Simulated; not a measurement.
Wanted: the native input for a run.

```yaml
Task: relaxation of cell and atoms
Functional: revPBE
Dispersion: D4
Potentials_or_basis: built-in PAW
Cutoff: "420 eV (not typed: the program's choice for these potentials)"
k_mesh: 10 × 10 × 8
Occupations: fermi-dirac, width 0.05 eV
Spin: collinear spin, ferromagnetic start
Starting_moments: "[0.6, 4.0] μB"
```

MnRh:

```
Rh Mn
1.0
     2.77893    0.00000    0.00000
     0.00000    2.77893    0.00000
     0.00000    0.00000    3.56000
Rh Mn
1 1
Direct
  0.50000 0.50000 0.50000
  0.00000 0.00000 0.00000
```

The input as run:

input.yaml

```yaml
crystal:
  lattice:
    - [2.7789296501, 0.0, 0.0]
    - [0.0, 2.7789296501, 0.0]
    - [0.0, 0.0, 3.56]
  atoms:
    - { symbol: Rh, position: [0.5, 0.5, 0.5], spin: 0.6 }
    - { symbol: Mn, position: [0.0, 0.0, 0.0], spin: 4.0 }
hamiltonian:
  xc: revpbe
  pseudopotentials: { kind: paw }
  dispersion: d4
magnetization:
  spin_polarized: true
kpoints:
  mp_grid: { grid: [10, 10, 8] }
scf:
  occupations: { method: fermi_dirac, width: 0.05 }
output:
  forces: true
  stress: true
  eigenvalues: true
  write_density: true
  write_potential: true
  elf: true
  volumetric_format: npy
relax:
  f_tol: 0.01
  max_steps: 40
  cell: { stress_tol: 0.05 }
```

Potentials or basis: built-in PAW.

Command:

```console
$ dft run input.yaml --threads 2 --pin off --max-ram 5632MiB --backend cpu --events-out ev --progress --plain --runs-dir out
```

It gave:

```yaml
Relaxed_volume: 13.47 Å³/atom
Relaxed_cell: a = 3.001 Å, b = 3.001 Å, c = 2.991 Å, α = 90.00°, β = 90.00°, γ = 90.00°
Space_group_after_relaxing_to_0.05_Å: Pm-3m (No. 221)
Energy_gained_by_relaxing: 104.2 meV/atom
Ionic_steps: 10
Pressure_after_relaxing: 0.0 GPa
Band_gap_on_the_k_mesh: none (metal or under the smearing width)
Net_moment: 4.10 μB per cell
Absolute_moment: 4.17 μB per cell
Site_moments: Rh +0.58; Mn +3.42 μB
```

Caveat: the plane-wave basis is chosen anew once the cell has moved, so the energies of steps on either side of that aren't comparable; pairwise dispersion overbinds metals, which lowers pressure and volume; the PAW data sets come from PBE, with cores solved anew for the run's functional, which leaves a small shift of forces and pressure.

Wall time 60 s on 2 threads of Arm Neoverse V2 (shared host), peak memory 0.41 GiB.
